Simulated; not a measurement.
# Hf (P6_3/mmc): notebook

One crystal, Hf, is run at these levels: LDA; tasks: single point, equation of state.

All numbers are computed with an electronic-structure code; they aren't measurements. Logs are shortened: lines on timing, memory, paths and dates and some standing lists are left out, and cuts for length are marked.

## Step 1: Starting point

Symmetry: P6_3/mmc, No. 194, hexagonal system. Conventional cell: a = 3.197 Å, b = 3.197 Å, c = 5.058 Å, α = 90.00°, β = 90.00°, γ = 120.00°. Hf (site symmetry -6m2) has 12 Hf at 3.13 to 3.20 Å as nearest neighbours.

## Step 2: Single point, LDA, 21.04 Å³/atom (volume scaled by 0.94)

input.yaml reads:

```yaml
crystal:
  lattice:
    - [3.1314429137, 0.0, 0.0]
    - [-1.5657214569, 2.7119091138, 0.0]
    - [0.0, 0.0, 4.9545506207]
  atoms:
    - { symbol: Hf, position: [0.6666666667, 0.3333333333, 0.75] }
    - { symbol: Hf, position: [0.3333333333, 0.6666666667, 0.25] }
kpoints:
  mp_grid: { grid: [10, 10, 5] }
scf:
  occupations: { method: fermi_dirac, width: 0.05 }
hamiltonian:
  xc: lda
  pseudopotentials: { kind: all_electron, lapw: { basis_error: 0.001 } }
output:
  forces: true
  stress: true
  eigenvalues: true
```

Potentials or basis: all-electron LAPW, scalar-relativistic.

The run is started by

```sh
$ dft run input.yaml --threads 1 --pin off --max-ram 3072MiB --backend cpu --events-out ev --progress --plain --runs-dir out
```

Output:

```text
Warning: RAYON_NUM_THREADS=1 ignored (pool sized by the plan → 1); use --threads N
LAPW: plane waves up to 7.680 Å⁻¹, error target 1.0e-3 eV per atom; small_component_spin mean_spin; Hf in spheres of 1.533 Å, 36 of its electrons in bands, Dirac shells [] (how accurate: hamiltonian.pseudopotentials.lapw.basis_error, Limitations)
Engine: dft, aarch64-unknown-linux-gnu
Pseudopotentials: kind: all_electron
Pseudopotential: Hf, LAPW, valence charge 36, lapw/all_electron/scalar/gaussian/Hf, Koelling and Harmon's equation, gaussian nucleus
Functional definition: SPW92
  exchange = slater_x
  correlation = pw_c
Crystal: 2 atoms, lattice volume = 42.075 Å³
Basis set: ecut = 224.69544384537713 eV, 313 PW (Γ), exchange–correlation at level 2
Bands: 44, of which v1, the nominal top of the filled ones, is band 36 counted from 1 (35 counted from 0)
Symmetry: 24 space group operations
Space group: P63/mmc (ITA 194), of the structure as read, at distance tolerance 3.5e-5 Å
k-points: 42 of 500
Non-local potential: Hf, projectors of the file, none
Initial density: superposition of atomic densities (chi_scale 0.1, normalization cell)
Initial wavefunctions: plane waves of lowest kinetic energy (no species holds an atomic orbital)
Functional: x = slater, c = lda
iter 1 solved again at ethr=2.57e-4 eV; its pass at ethr=1.00e-1 eV (dr2=1.85e-1 eV) is discarded
SCF iter   1: F=—  HF=-820012.090261 eV  |F-HF|=—  |Δ(HF+E_count)|=         —  Δρ=2.26e-2  dr2=1.86e-1  ethr=2.57e-4  ⟨swp⟩=2.6  Hψ=11474  notcnv=0
preconditioner: auto → Kerker (q_TF=auto, 2.984 Å⁻¹)  [metal: Δε(μ)=0.049 eV  Ē_g=18.020 eV  σ=0.050 eV  W_gap=0.23  n_scr=22 (ndim 8)  ℏωp=39.7 eV  f_vac=0.000  D(μ)=1.02/eV (n_scr^D=2)]
SCF iter   2: F=—  HF=-820011.902520 eV  |F-HF|=—  |Δ(HF+E_count)|=   1.88e-1  Δρ=1.37e-2  dr2=7.86e-2  ethr=2.57e-4  ⟨swp⟩=2.0  Hψ=5837  notcnv=0
SCF iter   3: F=—  HF=-820011.862997 eV  |F-HF|=—  |Δ(HF+E_count)|=   3.95e-2  Δρ=1.03e-2  dr2=4.60e-2  ethr=1.09e-4  ⟨swp⟩=2.0  Hψ=5517  notcnv=0
SCF iter   4: F=—  HF=-820011.846043 eV  |F-HF|=—  |Δ(HF+E_count)|=   1.70e-2  Δρ=5.22e-3  dr2=1.33e-2  ethr=6.39e-5  ⟨swp⟩=2.0  Hψ=5327  notcnv=0
iter 5 solved again at ethr=7.65e-7 eV; its pass at ethr=1.85e-5 eV (dr2=5.51e-4 eV) is discarded
SCF iter   5: F=—  HF=-820011.844763 eV  |F-HF|=—  |Δ(HF+E_count)|=         —  Δρ=1.03e-3  dr2=5.51e-4  ethr=7.65e-7  ⟨swp⟩=2.0  Hψ=9281  notcnv=0
the basis was enlarged: its passes take 88.3 KiB over the memory plan, 1 of 1 planned eigensolver slots
SCF iter   6: F=—  HF=-820011.844780 eV  |F-HF|=—  |Δ(HF+E_count)|=   1.66e-5  Δρ=3.51e-4  dr2=5.77e-5  ethr=7.65e-7  ⟨swp⟩=2.0  Hψ=5522  notcnv=0
SCF iter   7: F=—  HF=-820011.844778 eV  |F-HF|=—  |Δ(HF+E_count)|=   1.92e-6  Δρ=8.99e-5  dr2=4.75e-6  ethr=8.02e-8  ⟨swp⟩=2.0  Hψ=5522  notcnv=0
SCF iter   8: F=—  HF=-820011.844777 eV  |F-HF|=—  |Δ(HF+E_count)|=   6.06e-7  Δρ=2.25e-5  dr2=2.43e-7  ethr=6.60e-9  ⟨swp⟩=2.0  Hψ=5522  notcnv=0
SCF iter   9: F=-820011.844777 eV  HF=-820011.844777 eV  |F-HF|=3.73e-9  |Δ(HF+E_count)|=   4.55e-8  Δρ=5.78e-6  dr2=1.42e-8  ethr=3.38e-10  ⟨swp⟩=2.0  Hψ=5524  notcnv=0
SCF 1 converged in 9 iterations: F = -820011.844777 eV  dr2 = 1.42e-8
SCF converged after 9 iterations
Free energy (F): -820011.844777 eV
Harris-Foulkes:  -820011.844777 eV  (|F-HF|=3.73e-9)
Internal energy: -820011.836416 eV  (E = F + TS)
E sigma→0 (E₀):  -820011.840596 eV
Entropy (-TS):   -0.008361 eV (-4.181 meV/atom)
Fermi energy:    21.255573 eV
--- Per-component energies (eV) ---
  E_band       = -3441.096836
  E_kinetic    = 912174.267143
  E_xc         = -16338.602228
  E_electrostatic = -1715847.501331  (all electrons and nuclei)
  E_smearing   = -0.008361  (= −TS)
  E_closure    = 0.000000  (closes the sum)
  E_atoms      = -819995.551915  (free atoms, spherical and without spin; not in F)
  Σ components = -820011.844777   (vs F -820011.844777, Δ=0.00e0)
  Basis errors (estimates in eV, not in F): energy 2.4e-4 per atom: plane waves 2.0e-4 (1.0e-4 summed), levels above the bands 2.5e-74, relativity 7.5e-9, radial functions 4.2e-5, core shells 3.5e-7; eigenvalues (radial functions only) 8.8e-7; not estimated: angular momenta, meshes, grids; target (lapw.basis_error) 1.0e-3; muffin-tin radii Hf 1.533 Å
--- Forces (eV/Å), atoms counted from 1 ---
  atom   1  Hf    -0.00000000     0.00000000     0.00000000
  atom   2  Hf     0.00000000    -0.00000000     0.00000000
  max |Σ_I F_I| component: 3.70e-17 eV/Å
--- Stress (GPa, compression-positive) ---
       -1.303993       0.000000       0.000000
        0.000000      -1.303993       0.000000
        0.000000       0.000000      -1.445175
  P = ⅓ Tr σ = -1.3511 GPa (-13.511 kbar)
--- Band table (eV; the first three rows and the last of 42) ---
  k-point 0: bands = ["-179.5267", "-179.5267", "-179.5267", "-179.5267", "-179.5234", "-179.5234", "-179.4964", "-179.4964", "-179.4964", "-179.4964", "-40.4801", "-40.3853", "-9.7549", "-8.8424", "-8.8424", "-8.6854", "-8.6854", "-8.6826", "9.5133", "9.5504", "9.5550", "9.5550", "9.5574", "9.5574", "9.5590", "9.5702", "9.5702", "9.5800", "9.6029", "9.6029", "9.6494", "9.6537", "13.7311", "17.3673", "22.2811", "22.3974", "22.3974", "22.7009", "23.2785", "23.2785", "23.9494", "23.9494", "26.8628", "26.8628"]
  k-point 1: bands = ["-179.5267", "-179.5267", "-179.5267", "-179.5267", "-179.5234", "-179.5234", "-179.4964", "-179.4964", "-179.4964", "-179.4964", "-40.4711", "-40.3944", "-9.6597", "-8.8276", "-8.8276", "-8.7931", "-8.7006", "-8.7006", "9.5145", "9.5397", "9.5397", "9.5501", "9.5560", "9.5583", "9.5583", "9.5790", "9.5790", "9.5812", "9.6095", "9.6095", "9.6498", "9.6533", "14.1229", "17.2061", "21.7311", "22.2225", "22.2225", "22.3806", "22.9799", "22.9799", "24.5441", "24.5441", "26.9841", "26.9841"]
  k-point 2: bands = ["-179.5267", "-179.5267", "-179.5267", "-179.5267", "-179.5234", "-179.5234", "-179.4964", "-179.4964", "-179.4964", "-179.4964", "-40.4475", "-40.4182", "-9.4039", "-9.0734", "-8.7886", "-8.7886", "-8.7401", "-8.7401", "9.5208", "9.5340", "9.5345", "9.5345", "9.5419", "9.5419", "9.5677", "9.5776", "9.6002", "9.6002", "9.6116", "9.6116", "9.6509", "9.6522", "15.1709", "16.4381", "21.2786", "21.6908", "22.1668", "22.1668", "22.4641", "22.4641", "25.7155", "25.7155", "26.7235", "26.7235"]
  k-point 41: bands = ["-179.5267", "-179.5267", "-179.5267", "-179.5267", "-179.5234", "-179.5234", "-179.4964", "-179.4964", "-179.4964", "-179.4964", "-40.3814", "-40.3777", "-9.5131", "-9.4989", "-9.2713", "-9.1743", "-8.8834", "-8.8534", "9.5416", "9.5503", "9.5537", "9.5588", "9.5619", "9.5649", "9.5750", "9.5778", "9.5790", "9.5807", "9.5817", "9.5888", "9.6270", "9.6273", "19.0382", "19.0698", "19.9797", "20.0997", "21.0701", "21.3202", "23.4294", "24.3291", "26.6393", "27.0193", "29.3459", "29.7223"]
```

Wall time 18 s (1 thread of Arm Neoverse V2, shared host); peak memory 0.33 GiB.

Results:

| Property | Result |
| --- | --- |
| Free energy | -820011.8448 eV |
| Pressure | -1.4 GPa |
| Band gap on the k mesh | none (metal or under the smearing width) |

## Step 3: Single point, LDA, 21.49 Å³/atom (volume scaled by 0.96)

Edit input.yaml of step 2 so:

```diff
@@ -2,5 +2,5 @@
   lattice:
-    - [3.1314429137, 0.0, 0.0]
-    - [-1.5657214569, 2.7119091138, 0.0]
-    - [0.0, 0.0, 4.9545506207]
+    - [3.1534960552, 0.0, 0.0]
+    - [-1.5767480276, 2.7310076946, 0.0]
+    - [0.0, 0.0, 4.9894429718]
   atoms:
```

Potentials or basis: all-electron LAPW, scalar-relativistic.

The run is started by

```sh
$ dft run input.yaml --threads 1 --pin off --max-ram 3072MiB --backend cpu --events-out ev --progress --plain --runs-dir out
```

It took 18 s on 1 thread of Arm Neoverse V2, shared host; peak memory 0.33 GiB.

The run converged. Its results:

- Free energy: -820011.8305 eV
- Pressure: -3.7 GPa
- Band gap on the k mesh: none (metal or under the smearing width)

## Step 4: Single point, LDA, 21.93 Å³/atom (volume scaled by 0.98)

Edit input.yaml of step 3 so:

```diff
@@ -2,5 +2,5 @@
   lattice:
-    - [3.1534960552, 0.0, 0.0]
-    - [-1.5767480276, 2.7310076946, 0.0]
-    - [0.0, 0.0, 4.9894429718]
+    - [3.1752449911, 0.0, 0.0]
+    - [-1.5876224956, 2.7498428256, 0.0]
+    - [0.0, 0.0, 5.0238540107]
   atoms:
```

The run is started by

```sh
$ dft run input.yaml --threads 1 --pin off --max-ram 3072MiB --backend cpu --events-out ev --progress --plain --runs-dir out
```

Run time: 18 s. Hardware: 1 thread of Arm Neoverse V2, shared host; peak memory 0.33 GiB.

The run converged. Its results:

* Free energy: -820011.8037 eV
* Pressure: -5.8 GPa
* Band gap on the k mesh: none (metal or under the smearing width)

## Step 5: Single point, LDA, 22.38 Å³/atom

Edit input.yaml of step 4 so:

```diff
@@ -2,5 +2,5 @@
   lattice:
-    - [3.1752449911, 0.0, 0.0]
-    - [-1.5876224956, 2.7498428256, 0.0]
-    - [0.0, 0.0, 5.0238540107]
+    - [3.1967, 0.0, 0.0]
+    - [-1.59835, 2.7684234083, 0.0]
+    - [0.0, 0.0, 5.0578]
   atoms:
```

The run is started by

```sh
$ dft run input.yaml --threads 1 --pin off --max-ram 3072MiB --backend cpu --events-out ev --progress --plain --runs-dir out
```

Wall time 17 s (1 thread of Arm Neoverse V2, shared host); peak memory 0.33 GiB.

It converged, with:

```yaml
Free_energy: -820011.7656 eV
Pressure: -7.8 GPa
Band_gap_on_the_k_mesh: none (metal or under the smearing width)
```

## Step 6: Single point, LDA, 22.83 Å³/atom (volume scaled by 1.02)

Edit input.yaml of step 5 so:

```diff
@@ -2,5 +2,5 @@
   lattice:
-    - [3.1967, 0.0, 0.0]
-    - [-1.59835, 2.7684234083, 0.0]
-    - [0.0, 0.0, 5.0578]
+    - [3.2178708157, 0.0, 0.0]
+    - [-1.6089354078, 2.7867578725, 0.0]
+    - [0.0, 0.0, 5.0912963404]
   atoms:
```

Potentials or basis: all-electron LAPW, scalar-relativistic.

The run is started by

```sh
$ dft run input.yaml --threads 1 --pin off --max-ram 3072MiB --backend cpu --events-out ev --progress --plain --runs-dir out
```

Wall time 18 s (1 thread of Arm Neoverse V2, shared host); peak memory 0.33 GiB.

The run converged. Its results:

```yaml
Free_energy: -820011.7171 eV
Pressure: -9.5 GPa
Band_gap_on_the_k_mesh: none (metal or under the smearing width)
```

## Step 7: Single point, LDA, 23.28 Å³/atom (volume scaled by 1.04)

Edit input.yaml of step 6 so:

```diff
@@ -2,5 +2,5 @@
   lattice:
-    - [3.2178708157, 0.0, 0.0]
-    - [-1.6089354078, 2.7867578725, 0.0]
-    - [0.0, 0.0, 5.0912963404]
+    - [3.2387666662, 0.0, 0.0]
+    - [-1.6193833331, 2.8048542099, 0.0]
+    - [0.0, 0.0, 5.1243576326]
   atoms:
```

The run is started by

```sh
$ dft run input.yaml --threads 1 --pin off --max-ram 3072MiB --backend cpu --events-out ev --progress --plain --runs-dir out
```

Wall time 17 s (1 thread of Arm Neoverse V2, shared host); peak memory 0.32 GiB.

The run converged. Its results:

| Quantity | Value |
| --- | --- |
| Free energy | -820011.6592 eV |
| Pressure | -11.2 GPa |
| Band gap on the k mesh | none (metal or under the smearing width) |

## Step 8: Single point, LDA, 23.72 Å³/atom (volume scaled by 1.06)

Edit input.yaml of step 7 so:

```diff
@@ -2,5 +2,5 @@
   lattice:
-    - [3.2387666662, 0.0, 0.0]
-    - [-1.6193833331, 2.8048542099, 0.0]
-    - [0.0, 0.0, 5.1243576326]
+    - [3.2593963094, 0.0, 0.0]
+    - [-1.6296981547, 2.822720005, 0.0]
+    - [0.0, 0.0, 5.1569977332]
   atoms:
```

The run is started by

```sh
$ dft run input.yaml --threads 1 --pin off --max-ram 3072MiB --backend cpu --events-out ev --progress --plain --runs-dir out
```

Run time: 17 s. Hardware: 1 thread of Arm Neoverse V2, shared host; peak memory 0.32 GiB.

It converged, with:

```
Free energy            : -820011.5927 eV
Pressure               : -12.6 GPa
Band gap on the k mesh : none (metal or under the smearing width)
```

## Step 9: Equation of state, LDA

Potentials or basis: all-electron LAPW, scalar-relativistic.

No new run: the results of the series are fitted here.

What came out:

* Equilibrium volume: 20.80 Å³/atom (rough: see the caveat)
* Bulk modulus at fixed shape and positions: 121 GPa (rough)

Energy against volume, from the lowest point:
```csv
volume (Å³/atom),energy (meV/atom)
21.037,0.00
21.485,7.12
21.933,20.51
22.380,39.59
22.828,63.85
23.276,92.80
23.723,126.03
```

Caveat: the minimum lies near or beyond the end of the volumes run; the cell was scaled at fixed shape and fractional positions, which overstates the stiffness of a crystal with free parameters, most of all of layers and chains.
